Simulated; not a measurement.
## Relativistic treatment of YbO

```
Yb O
1.0
     0.00000    2.43000    2.43000
     2.43000    0.00000    2.43000
     2.43000    2.43000    0.00000
Yb O
1 1
Cartesian
  0.0000 0.0000 0.0000
  2.4300 2.4300 2.4300
```

Atoms are numbered in the order listed.

The conventional cell has a = 4.860 Å, b = 4.860 Å, c = 4.860 Å, α = 90.00°, β = 90.00°, γ = 90.00°. Around Yb (atom 1) lie 6 O at 2.43 Å. O (atom 2) is surrounded by 6 Yb at 2.43 Å.

The geometry is COD entry 9008772, unchecked; take it as a test cell.

Semilocal functionals without a Hubbard term describe localised f shells poorly; where the shell is localised, the real material differs.

One fixed cell is solved with PBE by all-electron LAPW under different relativistic treatments. Pressure is positive in compression.

Sampling and basis: a Γ-centred 13×13×13 k mesh, Fermi–Dirac smearing of 0.05 eV, basis error target 0.25 meV/atom, no spin polarisation.

```
                          setting  P (GPa)  gap on the k mesh (eV)
              scalar-relativistic    -2.61                    none
                 non-relativistic        ?                       ?
         with spin–orbit coupling    -3.82                    none
scalar-relativistic, point nuclei    -2.62                    none
```

Question: Fill in "P (GPa)" for the row "non-relativistic".

Answer: 13.84.

Question: What belongs in the row "non-relativistic", column "gap on the k mesh (eV)"?

Answer: 1.13.

Timing: 4 timed runs behind this (inputs of 2 atoms) needed 35 s to 6.9 min of wall time each, on one thread (processor not recorded). The program was a development build.
